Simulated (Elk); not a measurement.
**Density of states of DyPd**

```cif
data_structure
_symmetry_space_group_name_H-M 'Pm-3m'
_symmetry_Int_Tables_number 221
_cell_length_a 3.4860
_cell_length_b 3.4860
_cell_length_c 3.4860
_cell_angle_alpha 90.000
_cell_angle_beta 90.000
_cell_angle_gamma 90.000
_cell_volume 42.36
loop_
_atom_site_label
_atom_site_type_symbol
_atom_site_symmetry_multiplicity
_atom_site_Wyckoff_symbol
_atom_site_fract_x
_atom_site_fract_y
_atom_site_fract_z
_atom_site_occupancy
Dy1 Dy 1 a 0.00000 0.00000 0.00000 1
Pd1 Pd 1 b 0.50000 0.50000 0.50000 1
```

The runs use the primitive cell with vectors (3.486, 0.000, 0.000), (0.000, 3.486, 0.000), (0.000, 0.000, 3.486) Å, to which the k mesh refers.

Symmetry: Pm-3m, No. 221, cubic system. Conventional cell: a = 3.486 Å, b = 3.486 Å, c = 3.486 Å, α = 90.00°, β = 90.00°, γ = 90.00°. Dy (site symmetry m-3m) is surrounded by 8 Pd at 3.02 Å. Pd (site symmetry m-3m) has 8 Dy at 3.02 Å as nearest neighbours.

The cell comes from COD entry 1527910, which wasn't checked; take it as a given geometry.

Semilocal functionals without a Hubbard term describe localised f shells poorly; where the shell is localised, the real material differs.

Runs of this kind can end on a higher state of the open shell or of the magnetic order, so this needn't be the ground state of the method.

No spin–orbit coupling, which matters for the heavy atoms here.

All numbers below come from DFT, PBE, all-electron APW+lo, Dirac cores, scalar-relativistic bands (Elk 11.2.3 with local patches).

Sampling and basis: a Γ-centred 10×10×10 k mesh, Fermi–Dirac smearing of 0.0544 eV, R·Kmax = 8 on the mean sphere radius, lmax = 10, spin-polarised from start moments Dy1 up, ending with a cell moment of 4.66 μB; no run of a second program bears this one out, and levels, gaps and moments can depend on Elk's basis and start.

States per eV and cell, averaged over 0.4 eV, from -5.9 to 3.9 eV, with energies (bin centres) from the Fermi level; empty bins are left out. The partial columns, the largest 4 alone, are parts inside the muffin-tin spheres by angular momentum, or the part between the spheres (interstitial), summed over atoms of an element and both spins.

```json
{"E (eV)": "-5.8", "spin-up": "0.05", "spin-down": "0.03", "Dy f": "0.00", "Pd d": "0.00", "interstitial": "0.04", "Dy d": "0.00"}
{"E (eV)": "-5.4", "spin-up": "0.08", "spin-down": "0.06", "Dy f": "0.00", "Pd d": "0.00", "interstitial": "0.08", "Dy d": "0.00"}
{"E (eV)": "-5.0", "spin-up": "0.12", "spin-down": "0.10", "Dy f": "0.00", "Pd d": "0.01", "interstitial": "0.12", "Dy d": "0.00"}
{"E (eV)": "-4.7", "spin-up": "0.24", "spin-down": "0.15", "Dy f": "0.01", "Pd d": "0.06", "interstitial": "0.18", "Dy d": "0.01"}
{"E (eV)": "-4.3", "spin-up": "1.56", "spin-down": "0.77", "Dy f": "0.22", "Pd d": "1.09", "interstitial": "0.63", "Dy d": "0.11"}
{"E (eV)": "-3.9", "spin-up": "3.73", "spin-down": "2.40", "Dy f": "1.45", "Pd d": "2.96", "interstitial": "1.13", "Dy d": "0.21"}
{"E (eV)": "-3.5", "spin-up": "7.88", "spin-down": "2.88", "Dy f": "5.11", "Pd d": "4.05", "interstitial": "1.06", "Dy d": "0.25"}
{"E (eV)": "-3.1", "spin-up": "9.62", "spin-down": "3.82", "Dy f": "6.32", "Pd d": "5.67", "interstitial": "0.99", "Dy d": "0.25"}
{"E (eV)": "-2.7", "spin-up": "5.34", "spin-down": "2.63", "Dy f": "3.17", "Pd d": "3.91", "interstitial": "0.61", "Dy d": "0.12"}
{"E (eV)": "-2.3", "spin-up": "2.84", "spin-down": "1.04", "Dy f": "1.43", "Pd d": "1.85", "interstitial": "0.37", "Dy d": "0.06"}
{"E (eV)": "-2.0", "spin-up": "1.08", "spin-down": "0.50", "Dy f": "0.40", "Pd d": "0.69", "interstitial": "0.27", "Dy d": "0.05"}
{"E (eV)": "-1.6", "spin-up": "0.46", "spin-down": "0.45", "Dy f": "0.06", "Pd d": "0.27", "interstitial": "0.29", "Dy d": "0.07"}
{"E (eV)": "-1.2", "spin-up": "0.53", "spin-down": "0.55", "Dy f": "0.07", "Pd d": "0.34", "interstitial": "0.31", "Dy d": "0.12"}
{"E (eV)": "-0.8", "spin-up": "0.34", "spin-down": "0.44", "Dy f": "0.14", "Pd d": "0.21", "interstitial": "0.20", "Dy d": "0.09"}
{"E (eV)": "-0.4", "spin-up": "0.38", "spin-down": "2.84", "Dy f": "2.41", "Pd d": "0.15", "interstitial": "0.34", "Dy d": "0.14"}
{"E (eV)": "0.0", "spin-up": "0.56", "spin-down": "6.14", "Dy f": "5.53", "Pd d": "0.21", "interstitial": "0.50", "Dy d": "0.21"}
{"E (eV)": "0.4", "spin-up": "0.69", "spin-down": "2.97", "Dy f": "2.31", "Pd d": "0.26", "interstitial": "0.53", "Dy d": "0.27"}
{"E (eV)": "0.7", "spin-up": "0.74", "spin-down": "4.33", "Dy f": "3.80", "Pd d": "0.24", "interstitial": "0.49", "Dy d": "0.31"}
{"E (eV)": "1.1", "spin-up": "0.95", "spin-down": "3.71", "Dy f": "3.09", "Pd d": "0.24", "interstitial": "0.58", "Dy d": "0.52"}
{"E (eV)": "1.5", "spin-up": "1.30", "spin-down": "1.14", "Dy f": "0.30", "Pd d": "0.30", "interstitial": "0.77", "Dy d": "0.81"}
{"E (eV)": "1.9", "spin-up": "0.52", "spin-down": "1.38", "Dy f": "0.09", "Pd d": "0.23", "interstitial": "0.66", "Dy d": "0.71"}
{"E (eV)": "2.3", "spin-up": "0.83", "spin-down": "0.61", "Dy f": "0.03", "Pd d": "0.14", "interstitial": "0.49", "Dy d": "0.62"}
{"E (eV)": "2.7", "spin-up": "0.86", "spin-down": "0.63", "Dy f": "0.03", "Pd d": "0.11", "interstitial": "0.49", "Dy d": "0.72"}
{"E (eV)": "3.1", "spin-up": "0.64", "spin-down": "0.91", "Dy f": "0.03", "Pd d": "0.11", "interstitial": "0.49", "Dy d": "0.77"}
{"E (eV)": "3.4", "spin-up": "0.74", "spin-down": "0.66", "Dy f": "0.03", "Pd d": "0.09", "interstitial": "0.42", "Dy d": "0.72"}
{"E (eV)": "3.8", "spin-up": "0.61", "spin-down": "0.74", "Dy f": "0.02", "Pd d": "0.10", "interstitial": "0.39", "Dy d": "0.68"}
```

**Question.** Which of the resolved shells contributes most within 0.3 eV of the Fermi level?

**Answer.** Dy f, with 80 % of all states there; Dy d follows with 4 %.

**Question.** Where is the centre of the filled Dy f states between -15 eV and the top of the filled states?

**Answer.** -2.46 eV from the Fermi level.

Cost: the Elk run behind this (2 atoms in its input) took 7.1 min (wall time) on one thread (processor not recorded). Launch command: `OMP_NUM_THREADS=1 elk`.
